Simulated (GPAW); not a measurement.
# Pt (P6_3/mmc) in GPAW: notebook

Aim: see how the results for Pt move with the level of theory and the settings. Levels: PBEsol, PBEsol+D3, PBEsol+D3(BJ). Tasks: relaxation of cell and atoms.

Everything below comes from runs of GPAW 26.7.0. Logs are shortened: lines on timing, memory, paths and dates and some standing lists are left out, and cuts for length are marked. The log counts tension as positive stress, the text compression.

**1. The structure**

Symmetry: P6_3/mmc, No. 194, hexagonal system. The conventional cell has a = 2.761 Å, b = 2.761 Å, c = 4.792 Å, α = 90.00°, β = 90.00°, γ = 120.00°. Around Pt (site symmetry -6m2) lie 12 Pt at 2.76 to 2.88 Å.

This isn't the form of Pt at room conditions, which is fcc.

**2. Relaxation of cell and atoms, PBEsol**

Contents of run.py:

```python
from ase import Atoms
from ase.filters import FrechetCellFilter
from ase.io import write
from ase.optimize import BFGS
from gpaw import GPAW, PW, setup_paths

setup_paths.insert(0, '.')

atoms = Atoms(['Pt', 'Pt'],
              cell=[[2.7606656158, 0.0, 0.0],
                    [-1.3803328079, 2.3908065546, 0.0],
                    [0.0, 0.0, 4.792134]],
              scaled_positions=[[0.3333333333, 0.6666666667, 0.25],
                                [0.6666666667, 0.3333333333, 0.75]],
              pbc=True)

calc = GPAW(mode=PW(600),
            xc='PBEsol',
            kpts={'size': (8, 8, 4), 'gamma': True},
            occupations={'name': 'fermi-dirac', 'width': 0.05},
            nbands=29,
            convergence={'density': 1e-05, 'forces': 0.0001},
            maxiter=150,
            txt='gpaw.txt')
atoms.calc = calc
opt = BFGS(FrechetCellFilter(atoms), trajectory='relax.traj', logfile='-')
done = opt.run(fmax=0.02, steps=60)
calc.write('gs.gpw')
write('result.traj', atoms)
print('Converged:', done)
print('Cell:', atoms.cell.cellpar().round(4))
print('Volume:', round(atoms.get_volume(), 4))
print(atoms.get_scaled_positions().round(5))
```

Potentials or basis: PAW data sets generated in the run's folder for this functional, pw.

Command:

```sh
gpaw-setup -f PBEsol Pt
OMP_NUM_THREADS=1 python run.py
```

gpaw.txt:

```text
__  _  _
 | _ |_)|_||  |
 |__||  | ||/\| - 26.7.0

Input parameters:
  mode=PW(ecut=600.0),
  convergence={'density': 1e-05, 'forces': 0.0001},
  kpts=MonkhorstPack(size=(8, 8, 4), gamma=True),
  maxiter=150,
  nbands=29,
  occupations=Occupations(name='fermi-dirac', width=0.05),
  xc=XC(name='PBEsol')

Diagonalizing LCAO Hamiltonian
Converting LCAO to pw mode

          Pt

        Pt

Atoms  # Å, Bohr magnetons
|   | symbol |         x |        y |        z |    initial magnetic moments |
|---|--------|-----------|----------|----------|-----------------------------|
| 0 |     Pt | -0.000000 | 1.593871 | 1.198033 | ( 0.0000,  0.0000,  0.0000) |
| 1 |     Pt |  1.380333 | 0.796936 | 3.594100 | ( 0.0000,  0.0000,  0.0000) |

Unit cell  # Å
| periodic |         x |        y |        z |  lengths |     angles |
|----------|-----------|----------|----------|----------|------------|
|      yes |  2.760666 | 0.000000 | 0.000000 | 2.760666 |  90.000000 |
|      yes | -1.380333 | 2.390807 | 0.000000 | 2.760666 |  90.000000 |
|      yes |  0.000000 | 0.000000 | 4.792134 | 4.792134 | 120.000000 |

Number of symmetries: 12
Symmetry operations  # r_c * U_cc + t_c -> r_c
|    | kind |            matrix            |
|----|------|------------------------------|
|  0 |  σ   |  1, 1, 0,  0,-1, 0,  0, 0, 1 |
|  1 |  S6  |  1, 1, 0, -1, 0, 0,  0, 0,-1 |
|  2 |  E   |  1, 0, 0,  0, 1, 0,  0, 0, 1 |
|  3 |  C2  |  1, 0, 0, -1,-1, 0,  0, 0,-1 |
|  4 |  C2  |  0, 1, 0,  1, 0, 0,  0, 0,-1 |
|  5 |  C3  |  0, 1, 0, -1,-1, 0,  0, 0, 1 |
|  6 |  S6  |  0,-1, 0,  1, 1, 0,  0, 0,-1 |
|  7 |  σ   |  0,-1, 0, -1, 0, 0,  0, 0, 1 |
|  8 |  σ   | -1, 0, 0,  1, 1, 0,  0, 0, 1 |
|  9 |  i   | -1, 0, 0,  0,-1, 0,  0, 0,-1 |
| 10 |  C3  | -1,-1, 0,  1, 0, 0,  0, 0, 1 |
| 11 |  C2  | -1,-1, 0,  0, 1, 0,  0, 0,-1 |
[... 148 lines left out ...]
|         10 |         7.623 |     2.000 |
|         11 |         7.985 |     2.000 |
|         12 |         7.985 |     2.000 |
|         13 |         9.223 |     2.000 |
|         14 |         9.223 |     2.000 |
|         15 |        10.266 |     2.000 |
[... 8 lines left out ...]
|         24 |        33.917 |     0.000 |
|         25 |        33.917 |     0.000 |
|        ... |               |           |
|         28 |        35.777 |     0.000 |

No gap
No difference between direct/indirect transitions

Stress tensor  # eV/Ang^3
|         x |         y |        z |
|-----------|-----------|----------|
|  0.059628 | -0.000000 | 0.000000 |
| -0.000000 |  0.059628 | 0.000000 |
|  0.000000 |  0.000000 | 0.078327 |

Forces  # eV/Ang
|       x |        y |        z |
|---------|----------|----------|
| 0.00000 | -0.00000 |  0.00000 |  # Pt   0
| 0.00000 |  0.00000 | -0.00000 |  # Pt   1

Interpolating wave functions to new cell

          Pt

        Pt

Atoms  # Å, Bohr magnetons
|   | symbol |         x |        y |        z |    initial magnetic moments |
|---|--------|-----------|----------|----------|-----------------------------|
| 0 |     Pt | -0.000000 | 1.583171 | 1.187480 | ( 0.0000,  0.0000,  0.0000) |
| 1 |     Pt |  1.371067 | 0.791586 | 3.562440 | ( 0.0000,  0.0000,  0.0000) |

Unit cell  # Å
| periodic |         x |        y |        z |  lengths |     angles |
|----------|-----------|----------|----------|----------|------------|
|      yes |  2.742133 | 0.000000 | 0.000000 | 2.742133 |  90.000000 |
|      yes | -1.371067 | 2.374757 | 0.000000 | 2.742133 |  90.000000 |
|      yes |  0.000000 | 0.000000 | 4.749921 | 4.749921 | 120.000000 |

Number of symmetries: 12
Symmetry operations  # r_c * U_cc + t_c -> r_c
|    | kind |            matrix            |
|----|------|------------------------------|
|  0 |  σ   |  1, 1, 0,  0,-1, 0,  0, 0, 1 |
|  1 |  S6  |  1, 1, 0, -1, 0, 0,  0, 0,-1 |
|  2 |  E   |  1, 0, 0,  0, 1, 0,  0, 0, 1 |
|  3 |  C2  |  1, 0, 0, -1,-1, 0,  0, 0,-1 |
|  4 |  C2  |  0, 1, 0,  1, 0, 0,  0, 0,-1 |
|  5 |  C3  |  0, 1, 0, -1,-1, 0,  0, 0, 1 |
|  6 |  S6  |  0,-1, 0,  1, 1, 0,  0, 0,-1 |
|  7 |  σ   |  0,-1, 0, -1, 0, 0,  0, 0, 1 |
|  8 |  σ   | -1, 0, 0,  1, 1, 0,  0, 0, 1 |
|  9 |  i   | -1, 0, 0,  0,-1, 0,  0, 0,-1 |
| 10 |  C3  | -1,-1, 0,  1, 0, 0,  0, 0, 1 |
| 11 |  C2  | -1,-1, 0,  0, 1, 0,  0, 0,-1 |
[... 364 lines left out ...]
|         10 |         8.261 |     2.000 |
|         11 |         8.666 |     2.000 |
|         12 |         8.666 |     2.000 |
|         13 |         9.919 |     2.000 |
|         14 |         9.919 |     2.000 |
|         15 |        11.009 |     2.000 |
[... 8 lines left out ...]
|         24 |        35.027 |     0.000 |
|         25 |        35.027 |     0.000 |
|        ... |               |           |
|         28 |        37.244 |     0.000 |

No gap
No difference between direct/indirect transitions

Stress tensor  # eV/Ang^3
|         x |         y |         z |
|-----------|-----------|-----------|
| -0.012082 | -0.000000 |  0.000000 |
| -0.000000 | -0.012082 | -0.000000 |
|  0.000000 | -0.000000 |  0.010599 |

Forces  # eV/Ang
|        x |        y |        z |
|----------|----------|----------|
|  0.00000 | -0.00000 | -0.00001 |  # Pt   0
| -0.00000 |  0.00000 |  0.00001 |  # Pt   1

Interpolating wave functions to new cell

          Pt

        Pt

Atoms  # Å, Bohr magnetons
|   | symbol |         x |        y |        z |    initial magnetic moments |
|---|--------|-----------|----------|----------|-----------------------------|
| 0 |     Pt | -0.000000 | 1.575144 | 1.172453 | ( 0.0000,  0.0000,  0.0000) |
| 1 |     Pt |  1.364114 | 0.787572 | 3.517366 | ( 0.0000,  0.0000,  0.0000) |
[... 170 lines left out ...]
|         10 |         8.253 |     2.000 |
|         11 |         8.662 |     2.000 |
|         12 |         8.662 |     2.000 |
|         13 |         9.889 |     2.000 |
|         14 |         9.889 |     2.000 |
|         15 |        11.015 |     2.000 |
[... 8 lines left out ...]
|         24 |        34.994 |     0.000 |
|         25 |        34.994 |     0.000 |
|        ... |               |           |
|         28 |        37.189 |     0.000 |

No gap
No difference between direct/indirect transitions

Stress tensor  # eV/Ang^3
|         x |         y |        z |
|-----------|-----------|----------|
| -0.009158 |  0.000000 | 0.000000 |
|  0.000000 | -0.009158 | 0.000000 |
|  0.000000 |  0.000000 | 0.009898 |

Forces  # eV/Ang
|        x |       y |        z |
|----------|---------|----------|
|  0.00000 | 0.00000 |  0.00000 |  # Pt   0
| -0.00000 | 0.00000 | -0.00000 |  # Pt   1

Interpolating wave functions to new cell

          Pt

        Pt

Atoms  # Å, Bohr magnetons
|   | symbol |         x |        y |        z |    initial magnetic moments |
|---|--------|-----------|----------|----------|-----------------------------|
| 0 |     Pt | -0.000000 | 1.582457 | 1.162202 | ( 0.0000,  0.0000,  0.0000) |
| 1 |     Pt |  1.370448 | 0.791228 | 3.486610 | ( 0.0000,  0.0000,  0.0000) |

Unit cell  # Å
| periodic |         x |         y |         z |  lengths |     angles |
|----------|-----------|-----------|-----------|----------|------------|
|      yes |  2.740895 | -0.000000 |  0.000000 | 2.740895 |  90.000000 |
|      yes | -1.370448 |  2.373685 | -0.000000 | 2.740895 |  90.000000 |
|      yes |  0.000000 | -0.000000 |  4.648812 | 4.648812 | 120.000000 |
[... 127 lines left out ...]
SCF iterations
|iter     | |      energy | eigst |  dens |force |
|---------|-|-------------|-------|-------|------|
|iter:   1| |  -14.440822 | -1.47 |       |      |
|iter:   2| |  -14.440027 | -4.65 | -2.29 |      |
|iter:   3| |  -14.434973c| -3.98 | -2.32 |      |
|iter:   4| |  -14.434891c| -5.73 | -2.89 |      |
|iter:   5| |  -14.434900c| -6.80 | -3.46 |      |
|iter:   6| |  -14.434900c| -8.22c| -4.50 |      |
|iter:   7| |  -14.434900c| -7.97c| -4.95 |      |
|iter:   8| |  -14.434900c| -8.70c| -5.76c|      |
|iter:   9| |  -14.434900c| -9.45c| -6.25c|-3.84 |
|iter:  10| |  -14.434900c|-10.04c| -6.72c|-4.75c|

Converged in 10 steps
Energy contributions relative to reference atoms: (reference = -1000471.182002)

Energy contributions:
  Kinetic:         -15.027458
  Coulomb:          11.423018
  Zero:             -1.157029
  External:          0.000000
  Xc:               -9.657034
  Entropy:          -0.032793
  Spinorbit:         0.000000
  ----------------------------
  Free energy:     -14.451296
  Extrapolated:    -14.434900

dipole moment: (0.000001, 0.000001, 0.000002)  # |e|*Ang

Fermi level: 11.849
Eigenvalues  # (at kpt = [0.000, 0.000, 0.000])
| band index |      eig [eV] | occ [0-2] |
|------------|---------------|-----------|
|          0 |       -41.013 |     2.000 |
|        ... |               |           |
|         10 |         8.256 |     2.000 |
|         11 |         8.688 |     2.000 |
|         12 |         8.688 |     2.000 |
|         13 |         9.785 |     2.000 |
|         14 |         9.785 |     2.000 |
|         15 |        11.111 |     2.000 |
[... 8 lines left out ...]
|         24 |        34.909 |     0.000 |
|         25 |        34.909 |     0.000 |
|        ... |               |           |
|         28 |        37.010 |     0.000 |

No gap
No difference between direct/indirect transitions

Stress tensor  # eV/Ang^3
|         x |         y |         z |
|-----------|-----------|-----------|
| -0.000324 |  0.000000 |  0.000000 |
|  0.000000 | -0.000324 | -0.000000 |
|  0.000000 | -0.000000 |  0.000067 |

Forces  # eV/Ang
|        x |       y |        z |
|----------|---------|----------|
|  0.00000 | 0.00000 |  0.00002 |  # Pt   0
| -0.00000 | 0.00000 | -0.00002 |  # Pt   1

# Writing to gs.gpw (mode='')
```

Wall time 84 s (1 thread of Arm Neoverse V1, shared host); peak memory 0.22 GiB.

Results:

| Property | Result |
| --- | --- |
| Free energy | -14.4513 eV |
| Relaxed volume | 15.12 Å³/atom |
| Relaxed cell | a = 2.741 Å, b = 2.741 Å, c = 4.649 Å, α = 90.00°, β = 90.00°, γ = 120.00° |
| Space group after relaxing (to 0.05 Å) | P6_3/mmc (No. 194) |
| Energy gained by relaxing | 26.6 meV/atom |
| Ionic steps | 5 |
| Pressure after relaxing | 0.0 GPa |
| Band gap on the k mesh | none (metal or under the smearing width) |

Step by step:
```
step  energy change (eV)  largest force (eV/Å)  pressure (GPa)  volume (Å³)
   1              0.0000                0.0000          -10.55        31.63
   2             -0.0362                0.0000           -5.40        30.93
   3             -0.0499                0.0000            0.72        30.21
   4             -0.0509                0.0000            0.45        30.23
   5             -0.0533                0.0000            0.03        30.25
```

Final structure:
```yaml
crystal:
  lattice:
    - [2.74090, 0.00000, 0.00000]
    - [-1.37045, 2.37369, 0.00000]
    - [0.00000, 0.00000, 4.64881]
  atoms:
    - { symbol: Pt, position: [0.33333, 0.66667, 0.25000] }
    - { symbol: Pt, position: [0.66667, 0.33333, 0.75000] }
```

Caveat: the real-space grid changes only in steps as the cell moves. The run has no spin-orbit coupling, so splittings on Pt are missing.

[end of part 1 of 2]
